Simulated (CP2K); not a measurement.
# MnS (Fm-3m) in CP2K: notebook

One crystal, MnS, is run at these levels: PBEsol, r2SCAN; tasks: band structure.

Program: CP2K 2026.2. These are calculated values, not measurements. Logs are shortened: lines on timing, memory, paths and dates and some standing lists are left out, and cuts for length are marked.

### Step 1. The structure

Symmetry: Fm-3m, No. 225, cubic system. The conventional cell has a = 5.209 Å, b = 5.209 Å, c = 5.209 Å, α = 90.00°, β = 90.00°, γ = 90.00°. Mn (site symmetry m-3m) has 6 S at 2.60 Å as nearest neighbours. Around S (site symmetry m-3m) lie 6 Mn at 2.60 Å.

### Step 2. Band structure, PBEsol, collinear spin, ferromagnetic start

mns_bands.inp reads:

```
&GLOBAL
  PROJECT mns_bands
  RUN_TYPE ENERGY_FORCE
  PRINT_LEVEL LOW
&END GLOBAL
&FORCE_EVAL
  METHOD QS
  STRESS_TENSOR ANALYTICAL
  &DFT
    BASIS_SET_FILE_NAME BASIS_MOLOPT_UZH
    POTENTIAL_FILE_NAME POTENTIAL_UZH
    UKS T
    MULTIPLICITY 6
    &MGRID
      CUTOFF 450
      REL_CUTOFF 60
      NGRIDS 4
    &END MGRID
    &QS
      METHOD GPW
      EPS_DEFAULT 1.0E-9
    &END QS
    &KPOINTS
      SCHEME MONKHORST-PACK 9 9 9
      GAMMA_CENTERED T
      SYMMETRY T
      SYMMETRY_BACKEND SPGLIB
    &END KPOINTS
    &SCF
      SCF_GUESS ATOMIC
      EPS_SCF 1.0E-6
      MAX_SCF 150
      ADDED_MOS 13 18
      CHOLESKY OFF
      EPS_EIGVAL 1.0E-7
      &DIAGONALIZATION ON
        ALGORITHM STANDARD
      &END DIAGONALIZATION
      &MIXING ON
        METHOD BROYDEN_MIXING
        ALPHA 0.2
        BETA 1.5
        NBUFFER 10
      &END MIXING
      &SMEAR ON
        METHOD FERMI_DIRAC
        ELECTRONIC_TEMPERATURE 580.23
      &END SMEAR
    &END SCF
    &XC
      &XC_FUNCTIONAL
        &GGA_X_PBE_SOL
        &END GGA_X_PBE_SOL
        &GGA_C_PBE_SOL
        &END GGA_C_PBE_SOL
      &END XC_FUNCTIONAL
    &END XC
    &PRINT
      &KPOINTS ON
      &END KPOINTS
      &MULLIKEN ON
      &END MULLIKEN
      &MO ON
        ENERGIES T
        OCCUPATION_NUMBERS T
        &EACH
          QS_SCF 0
        &END EACH
        ADD_LAST NUMERIC
      &END MO
      &BAND_STRUCTURE
        FILE_NAME bands.bs
        ADDED_MOS 2
        &KPOINT_SET
          UNITS B_VECTOR
          NPOINTS 6
          SPECIAL_POINT GAMMA 0.00000000 0.00000000 0.00000000
          SPECIAL_POINT X 0.50000000 0.00000000 0.50000000
          SPECIAL_POINT W 0.50000000 0.25000000 0.75000000
          SPECIAL_POINT K 0.37500000 0.37500000 0.75000000
          SPECIAL_POINT GAMMA 0.00000000 0.00000000 0.00000000
          SPECIAL_POINT L 0.50000000 0.50000000 0.50000000
          SPECIAL_POINT U 0.62500000 0.25000000 0.62500000
          SPECIAL_POINT W 0.50000000 0.25000000 0.75000000
          SPECIAL_POINT L 0.50000000 0.50000000 0.50000000
          SPECIAL_POINT K 0.37500000 0.37500000 0.75000000
        &END KPOINT_SET
        &KPOINT_SET
          UNITS B_VECTOR
          NPOINTS 6
          SPECIAL_POINT U 0.62500000 0.25000000 0.62500000
          SPECIAL_POINT X 0.50000000 0.00000000 0.50000000
        &END KPOINT_SET
      &END BAND_STRUCTURE
    &END PRINT
  &END DFT
  &SUBSYS
    &CELL
      A 3.6833192232 0.0000000000 0.0000000000
      B 1.8416596116 3.1898480175 0.0000000000
      C 1.8416596116 1.0632826725 3.0074175522
      PERIODIC XYZ
    &END CELL
    &COORD
      SCALED
      Mn  0.0000000000 0.0000000000 0.0000000000
      S   0.5000000000 0.5000000000 0.5000000000
    &END COORD
    &KIND Mn
      BASIS_SET TZVP-MOLOPT-PBE-GTH-q15
      POTENTIAL GTH-PBE-q15
      MAGNETIZATION 4.0
    &END KIND
    &KIND S
      BASIS_SET TZVP-MOLOPT-PBE-GTH-q6
      POTENTIAL GTH-PBE-q6
    &END KIND
    &PRINT
      &ATOMIC_COORDINATES ON
      &END ATOMIC_COORDINATES
      &CELL ON
      &END CELL
    &END PRINT
  &END SUBSYS
  &PRINT
    &FORCES ON
    &END FORCES
    &STRESS_TENSOR ON
    &END STRESS_TENSOR
  &END PRINT
&END FORCE_EVAL
```

Potentials or basis: POTENTIAL_UZH Mn GTH-PBE-q15, S GTH-PBE-q6; TZVP-MOLOPT-PBE-GTH basis.

The run is started by

```bash
> OMP_NUM_THREADS=2 cp2k.psmp -i mns_bands.inp -o mns_bands.out
```

mns_bands.out:

```text

 CP2K| version string:                                       CP2K version 2026.2
 CP2K| Input file name                                             mns_bands.inp

 GLOBAL| Force Environment number                                              1
 GLOBAL| Basis set file name                                    BASIS_MOLOPT_UZH
 GLOBAL| Potential file name                                       POTENTIAL_UZH
 GLOBAL| MM Potential file name                                     MM_POTENTIAL
 GLOBAL| Coordinate file name                                      __STD_INPUT__
 GLOBAL| Method name                                                        CP2K
 GLOBAL| Project name                                                  mns_bands
 GLOBAL| Run type                                                   ENERGY_FORCE
 GLOBAL| FFT library                                                       FFTW3
[... 5 lines left out ...]
 GLOBAL| Global print level                                                  LOW
 GLOBAL| Total number of message passing processes                             1
 GLOBAL| Number of threads for this process                                    2
 GLOBAL| CPU model name            Intel(R) Xeon(R) Platinum 8375C CPU @ 2.90GHz

 CELL| Volume [angstrom^3]:                                            35.334836
 CELL| Vector a [angstrom]:       3.683     0.000     0.000   |a| =     3.683319
 CELL| Vector b [angstrom]:       1.842     3.190     0.000   |b| =     3.683319
 CELL| Vector c [angstrom]:       1.842     1.063     3.007   |c| =     3.683319
 CELL| Angle (b,c), alpha [degree]:                                    60.000000
 CELL| Angle (a,c), beta  [degree]:                                    60.000000
 CELL| Angle (a,b), gamma [degree]:                                    60.000000
 CELL| Numerically orthorhombic:                                              NO
 CELL| Periodicity                                                           XYZ

 CELL_REF| Volume [angstrom^3]:                                        35.334836
 CELL_REF| Vector a [angstrom     3.683     0.000     0.000   |a| =     3.683319
 CELL_REF| Vector b [angstrom     1.842     3.190     0.000   |b| =     3.683319
 CELL_REF| Vector c [angstrom     1.842     1.063     3.007   |c| =     3.683319
 CELL_REF| Angle (b,c), alpha [degree]:                                60.000000
 CELL_REF| Angle (a,c), beta  [degree]:                                60.000000
 CELL_REF| Angle (a,b), gamma [degree]:                                60.000000
 CELL_REF| Numerically orthorhombic:                                          NO
 CELL_REF| Periodicity                                                       XYZ
[... 9 lines left out ...]
 TOTAL NUMBERS AND MAXIMUM NUMBERS

  Total number of            - Atomic kinds:                                   2
                             - Atoms:                                          2
                             - Shell sets:                                     2
                             - Shells:                                        18
                             - Primitive Cartesian functions:                 10
                             - Cartesian basis functions:                     59
                             - Spherical basis functions:                     52

  Maximum angular momentum of- Orbital basis functions:                        3
                             - Local part of the GTH pseudopotential:          2
                             - Non-local part of the GTH pseudopotential:      3

 MODULE QUICKSTEP: ATOMIC COORDINATES IN ANGSTROM

   Atom Kind Element         X             Y             Z       Z(eff)     Mass
      1    1 Mn   25      0.000000      0.000000      0.000000  15.0000  54.9380
      2    2 S    16      3.683319      2.126565      1.503709   6.0000  32.0650

 SCF PARAMETERS         Density guess:                                    ATOMIC
                        --------------------------------------------------------
                        max_scf:                                             150
                        max_scf_history:                                       0
                        max_diis:                                              4
[... 5 lines left out ...]
                        --------------------------------------------------------
                        level_shift [a.u.]:                             0.000000
                        added MOs                                        13   18
                        --------------------------------------------------------
                        Mixing method:                            BROYDEN_MIXING
[... 11 lines left out ...]
 *******************************************************************************
 BRILLOUIN| K-point scheme                                        Monkhorst-Pack
 BRILLOUIN| K-Point grid                                             9    9    9
[... 60 lines left out ...]
 Number of independent orbital functions:                                     52

 SCF WAVEFUNCTION OPTIMIZATION

  Step     Update method      Time    Convergence         Total energy    Change
  ------------------------------------------------------------------------------
     1 NoMix/Diag. 0.20E+00    4.5     0.61370160      -113.6674500439 -1.14E+02
     2 Broy./Diag. 0.20E+00    4.0     0.01175562      -114.0830514026 -4.16E-01
     3 Broy./Diag. 0.20E+00    4.0     0.03972101      -113.7117151396  3.71E-01
     4 Broy./Diag. 0.20E+00    4.0     0.01483614      -113.3791234254  3.33E-01
     5 Broy./Diag. 0.20E+00    4.0     0.00939571      -113.6763772079 -2.97E-01
     6 Broy./Diag. 0.20E+00    4.0     0.00536844      -113.6199988409  5.64E-02
     7 Broy./Diag. 0.20E+00    4.1     0.00560011      -113.6186602044  1.34E-03
     8 Broy./Diag. 0.20E+00    4.1     0.00072798      -113.5721056860  4.66E-02
     9 Broy./Diag. 0.20E+00    3.9     0.00017977      -113.5748063287 -2.70E-03
    10 Broy./Diag. 0.20E+00    4.3     0.00300547      -113.5957075038 -2.09E-02
    11 Broy./Diag. 0.20E+00    4.4     0.00046584      -113.5987217432 -3.01E-03
[... 27 lines left out ...]
    39 Broy./Diag. 0.20E+00    4.1     0.00007797      -113.5928707218  9.43E-04
    40 Broy./Diag. 0.20E+00    4.0     0.00003809      -113.5932361808 -3.65E-04
    41 Broy./Diag. 0.20E+00    4.0     0.00000662      -113.5936076264 -3.71E-04
    42 Broy./Diag. 0.20E+00    4.0     0.00000319      -113.5937784480 -1.71E-04
    43 Broy./Diag. 0.20E+00    4.1     0.00000227      -113.5937738894  4.56E-06
    44 Broy./Diag. 0.20E+00    4.1     0.00000277      -113.5937912067 -1.73E-05
    45 Broy./Diag. 0.20E+00    4.0     0.00000238      -113.5938579229 -6.67E-05
    46 Broy./Diag. 0.20E+00    4.1     0.00000256      -113.5938312082  2.67E-05
    47 Broy./Diag. 0.20E+00    4.0     0.00000103      -113.5937902425  4.10E-05
    48 Broy./Diag. 0.20E+00    4.0     0.00000041      -113.5938157146 -2.55E-05

  *** SCF run converged in    48 steps ***

  Electronic density on regular grids:        -20.9999999089        0.0000000911
  Core density on regular grids:               20.9999999897       -0.0000000103
  Total charge density on r-space grids:        0.0000000808
  Total charge density g-space grids:           0.0000000808

  Overlap energy of the core charge distribution:               0.00000000000000
  Self energy of the core charge distribution:               -197.39502122633814
  Core Hamiltonian energy:                                     53.13217021670781
  Hartree energy:                                              44.36748314433224
  Exchange-correlation energy:                                -13.69823617600300
  Electronic entropic energy:                                  -0.00021167359080
  Fermi energy:                                                 0.29847875895520

  Total energy:                                              -113.59381571460985
  Total energy (extrapolated to T->0):                       -113.59370987781445

 MO| ALPHA EIGENVALUES AND OCCUPATION NUMBERS FOR K POINT 1
 MO|
 MO|  Index      Eigenvalue [a.u.]        Eigenvalue [eV]             Occupation
 MO|      1              -2.713911             -73.849277               1.000000
 MO|      2              -1.567368             -42.650239               1.000000
 MO|      3              -1.567100             -42.642961               1.000000
 MO|      4              -1.567100             -42.642957               1.000000
 MO|      5              -0.189345              -5.152344               1.000000
 MO|      6               0.038287               1.041843               1.000000
[... 443 lines left out ...]
 MO|     25               1.217159              33.120575               0.000000
 MO|     26               1.273692              34.658930               0.000000
 MO| Sum:                                                               8.011574
 MO| E(Fermi):            0.298479 a.u.          8.122020 eV
 MO| Band gap:            0.128684 a.u.          3.501666 eV

 [... the levels of further k-points ...]

  Integrated spin density:                                          4.7578148644
  Integrated absolute spin density:                                 4.7578148644

 !-----------------------------------------------------------------------------!
                     Mulliken Population Analysis

 #  Atom  Element  Kind  Atomic population (alpha,beta) Net charge  Spin moment
       1     Mn       1         9.625951     4.941909     0.432140     4.684043
       2     S        2         3.252956     3.179184    -0.432140     0.073772
 # Total charge and spin       12.878907     8.121093     0.000000     4.757815

 !-----------------------------------------------------------------------------!

 KPOINTS| Band Structure Calculation
 KPOINTS| Number of k-point sets                                               2
 KPOINTS| Number of added MOs/bands                                            2
 KPOINTS| Number of k-points in set    1                                      55
 KPOINTS| In units of b-vector [2pi/Bohr]
 KPOINTS| Special point     1       GAMMA     0.000000     0.000000     0.000000
 KPOINTS| Special point     2           X     0.500000     0.000000     0.500000
 KPOINTS| Special point     3           W     0.500000     0.250000     0.750000
 KPOINTS| Special point     4           K     0.375000     0.375000     0.750000
 KPOINTS| Special point     5       GAMMA     0.000000     0.000000     0.000000
 KPOINTS| Special point     6           L     0.500000     0.500000     0.500000
 KPOINTS| Special point     7           U     0.625000     0.250000     0.625000
 KPOINTS| Special point     8           W     0.500000     0.250000     0.750000
 KPOINTS| Special point     9           L     0.500000     0.500000     0.500000
 KPOINTS| Special point    10           K     0.375000     0.375000     0.750000
 KPOINTS| Number of k-points in set    2                                       7
 KPOINTS| In units of b-vector [2pi/Bohr]
 KPOINTS| Special point     1           U     0.625000     0.250000     0.625000
 KPOINTS| Special point     2           X     0.500000     0.000000     0.500000

 ENERGY| Total FORCE_EVAL ( QS ) energy [hartree]           -113.593818788772040

 FORCES| Atomic forces [hartree/bohr]
 FORCES|   Atom     x               y               z               |f|
 FORCES|      1  7.94330842E-17 -1.20776236E-14  3.23611311E-14   3.45415417E-14
 FORCES|      2 -1.81540191E-15  3.42269246E-15 -1.51530443E-15   4.16012684E-15
 FORCES| Sum    -1.73596882E-15 -8.65493110E-15  3.08458266E-14
 FORCES| Total atomic force                                       3.20840528E-14

 STRESS| Analytical stress tensor [bar]
 STRESS|                        x                   y                   z
 STRESS|      x       -5.19545332315E+04  -8.54581248464E+00  -6.04027728019E+00
 STRESS|      y       -8.54581248464E+00  -5.19449144855E+04  -3.41577584689E+00
 STRESS|      z       -6.04027728019E+00  -3.41577584689E+00  -5.19422219985E+04
 STRESS| 1/3 Trace                                            -5.19472232385E+04
 STRESS| Determinant                                          -1.40180300814E+14

 STRESS| Eigenvectors and eigenvalues of the analytical stress tensor [bar]
 STRESS|                        1                   2                   3
 STRESS| Eigenvalues  -5.19619681521E+04  -5.19399665317E+04  -5.19397350318E+04
 STRESS|      x           0.815202384735     -0.315681456972     -0.485582423123
 STRESS|      y           0.474910374118      0.844238160436      0.248439258206
 STRESS|      z           0.331519544638     -0.433136405982      0.838145360505
```

It took 3.4 min on 2 threads of Intel Xeon Platinum 8375C at 2.90GHz (Ice Lake), shared host; peak memory 0.44 GiB.

Results:

```yaml
Free_energy: -3091.0450 eV
Pressure: -5.2 GPa
Net_moment: 4.76 μB per cell
Absolute_moment: 4.76 μB per cell
Site_moments: Mn +4.68; S +0.07 μB
Mulliken_charges: Mn +0.43; S -0.43 e
```

Caveat: Mulliken charges move with the basis; the potentials were made for another functional, which shifts forces and pressure; the basis of atomic orbitals isn't converged, which shifts pressures, moduli and gaps; a cell with one magnetic atom can't hold antiferromagnetic order, which such compounds often take.

### Step 3. Band structure, r2SCAN, collinear spin, ferromagnetic start

mns_bands.inp: that of step 2 with these lines changed.

```diff
@@ -14,3 +14,3 @@
     &MGRID
-      CUTOFF 450
+      CUTOFF 675
       REL_CUTOFF 60
@@ -46,3 +46,3 @@
         METHOD FERMI_DIRAC
-        ELECTRONIC_TEMPERATURE 580.23
+        ELECTRONIC_TEMPERATURE [K] 1160.452
       &END SMEAR
@@ -51,6 +51,6 @@
       &XC_FUNCTIONAL
-        &GGA_X_PBE_SOL
-        &END GGA_X_PBE_SOL
-        &GGA_C_PBE_SOL
-        &END GGA_C_PBE_SOL
+        &MGGA_X_R2SCAN
+        &END MGGA_X_R2SCAN
+        &MGGA_C_R2SCAN
+        &END MGGA_C_R2SCAN
       &END XC_FUNCTIONAL
@@ -72,6 +72,6 @@
         FILE_NAME bands.bs
-        ADDED_MOS 2
+        ADDED_MOS 4
         &KPOINT_SET
           UNITS B_VECTOR
-          NPOINTS 6
+          NPOINTS 10
           SPECIAL_POINT GAMMA 0.00000000 0.00000000 0.00000000
@@ -89,3 +89,3 @@
           UNITS B_VECTOR
-          NPOINTS 6
+          NPOINTS 10
           SPECIAL_POINT U 0.62500000 0.25000000 0.62500000
@@ -104,9 +104,8 @@
     &COORD
-      SCALED
       Mn  0.0000000000 0.0000000000 0.0000000000
-      S   0.5000000000 0.5000000000 0.5000000000
+      S   3.6833192232 2.1265653450 1.5037087761
     &END COORD
     &KIND Mn
-      BASIS_SET TZVP-MOLOPT-PBE-GTH-q15
-      POTENTIAL GTH-PBE-q15
+      BASIS_SET TZVP-MOLOPT-SCAN-GTH-q15
+      POTENTIAL GTH-SCAN-q15
       MAGNETIZATION 4.0
@@ -114,4 +113,4 @@
     &KIND S
-      BASIS_SET TZVP-MOLOPT-PBE-GTH-q6
-      POTENTIAL GTH-PBE-q6
+      BASIS_SET TZVP-MOLOPT-SCAN-GTH-q6
+      POTENTIAL GTH-SCAN-q6
     &END KIND
```

Potentials or basis: POTENTIAL_UZH Mn GTH-SCAN-q15, S GTH-SCAN-q6; TZVP-MOLOPT-SCAN-GTH basis.

The run is started by

```bash
> OMP_NUM_THREADS=2 cp2k.psmp -i mns_bands.inp -o mns_bands.out
```

Wall time 3.5 min (2 threads of Intel Xeon Platinum 8375C at 2.90GHz (Ice Lake), shared host); peak memory 0.59 GiB.

The run converged. Its results:

| Item | Value |
| --- | --- |
| Free energy | -3095.8169 eV |
| Pressure | 1.9 GPa |
| Net moment | 4.99 μB per cell |
| Absolute moment | 4.99 μB per cell |
| Site moments | Mn +4.89; S +0.10 μB |
| Mulliken charges | Mn +0.82; S -0.82 e |

Caveat: Mulliken charges move with the basis; the basis of atomic orbitals isn't converged, which shifts pressures, moduli and gaps; a cell with one magnetic atom can't hold antiferromagnetic order, which such compounds often take.
